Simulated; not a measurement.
# TaCo3: relaxing the structure by PAW and LAPW

Aim: relax TaCo3 (cell and atoms relaxed from the given volume) with PAW and LAPW. Both runs start alike, so that frozen cores can be judged against all electrons.

Method: DFT PBE, scalar-relativistic.

## 1. The starting structure

The structure is cubic, space group Pm-3m (No. 221). The conventional cell has a = 3.670 Å, b = 3.670 Å, c = 3.670 Å, α = 90.00°, β = 90.00°, γ = 90.00°. Around Ta (site symmetry m-3m) lie 12 Co at 2.60 Å. Around Co (site symmetry 4/mmm) lie 4 Ta at 2.60 Å and 8 Co at 2.60 Å.

Coordinates:

```cif
data_structure
_symmetry_space_group_name_H-M 'Pm-3m'
_symmetry_Int_Tables_number 221
_cell_length_a 3.6700
_cell_length_b 3.6700
_cell_length_c 3.6700
_cell_angle_alpha 90.000
_cell_angle_beta 90.000
_cell_angle_gamma 90.000
_cell_volume 49.43
loop_
_atom_site_label
_atom_site_type_symbol
_atom_site_symmetry_multiplicity
_atom_site_Wyckoff_symbol
_atom_site_fract_x
_atom_site_fract_y
_atom_site_fract_z
_atom_site_occupancy
Ta1 Ta 1 a 0.00000 0.00000 0.00000 1
Co1 Co 3 c 0.00000 0.50000 0.50000 1
```

The file gives the conventional cell by its symmetry; the runs use the cell typed in the input.

The geometry is a database entry used as it stands. It may stem from high pressure or temperature, or be incomplete, so it serves as a test cell.

Atoms are numbered in the order of the input: Ta1, Co2, Co3, Co4.

## 2. PAW on the default files

Input file input.yaml:

```yaml
crystal:
  lattice:
    - [3.67, 0.0, 0.0]
    - [0.0, 3.67, 0.0]
    - [0.0, 0.0, 3.67]
  atoms:
    - { symbol: Ta, position: [0.0, 0.0, 0.0] }
    - { symbol: Co, position: [0.0, 0.5, 0.5], spin: 2.0 }
    - { symbol: Co, position: [0.5, 0.0, 0.5], spin: 2.0 }
    - { symbol: Co, position: [0.5, 0.5, 0.0], spin: 2.0 }
magnetization:
  spin_polarized: true
kpoints:
  mp_grid: { grid: [9, 9, 9] }
scf:
  occupations: { method: fermi_dirac, width: 0.05 }
hamiltonian:
  xc: pbe
  pseudopotentials: { kind: paw }
output:
  forces: true
  stress: true
  efg: { contact_densities: true }
relax:
  f_tol: 0.005
  max_steps: 80
  cell: {}
```

Command:

```bash
$ dft run input.yaml --threads 1 --pin off --max-ram 6144MiB --backend cpu --events-out ev --progress --plain --runs-dir out
```

## 4. LAPW, all electrons

Edit input.yaml of step 2 so:

```diff
@@ -18,3 +18,3 @@
   xc: pbe
-  pseudopotentials: { kind: paw }
+  pseudopotentials: { kind: all_electron, lapw: { basis_error: 0.001 } }
 output:
@@ -22,3 +22,2 @@
   stress: true
-  efg: { contact_densities: true }
 relax:
```

(Steps that only read results are left out.)

Before running it: what results should come out? Wanted: PAW: cell; PAW: volume; PAW: energy gained; PAW: accepted moves; PAW: space group; LAPW: cell; LAPW: volume; LAPW: energy gained; LAPW: accepted moves.

**Answer**, as computed:

```
            quantity                                                                      value
           PAW: cell  a = 3.635 Å, b = 3.635 Å, c = 3.635 Å, α = 90.00°, β = 90.00°, γ = 90.00°
         PAW: volume                                                             12.011 Å³/atom
  PAW: energy gained                                                               7.6 meV/atom
 PAW: accepted moves                                                                          1
    PAW: space group                                                              Pm-3m → Pm-3m
          LAPW: cell  a = 3.636 Å, b = 3.636 Å, c = 3.636 Å, α = 90.00°, β = 90.00°, γ = 90.00°
        LAPW: volume                                                             12.014 Å³/atom
 LAPW: energy gained                                                               7.2 meV/atom
LAPW: accepted moves                                                                          1
   LAPW: space group                                                              Pm-3m → Pm-3m
```

**Reading.** By PAW the volume changes by -2.8 % in 1 moves, and the energy falls by 7.6 meV/atom. PAW's final volume lies -0.02 % from LAPW's, and its energy gain differs from LAPW's by +0.3 meV/atom. LAPW took about 6 times as long as PAW (6.8 min against 69 s, on a shared host and with the outputs that each input asks for).

Hardware used for the timed runs behind this: one thread of Intel Xeon Platinum 8259CL (Skylake/Cascade Lake). The machines were shared with other jobs. The program was a development build.
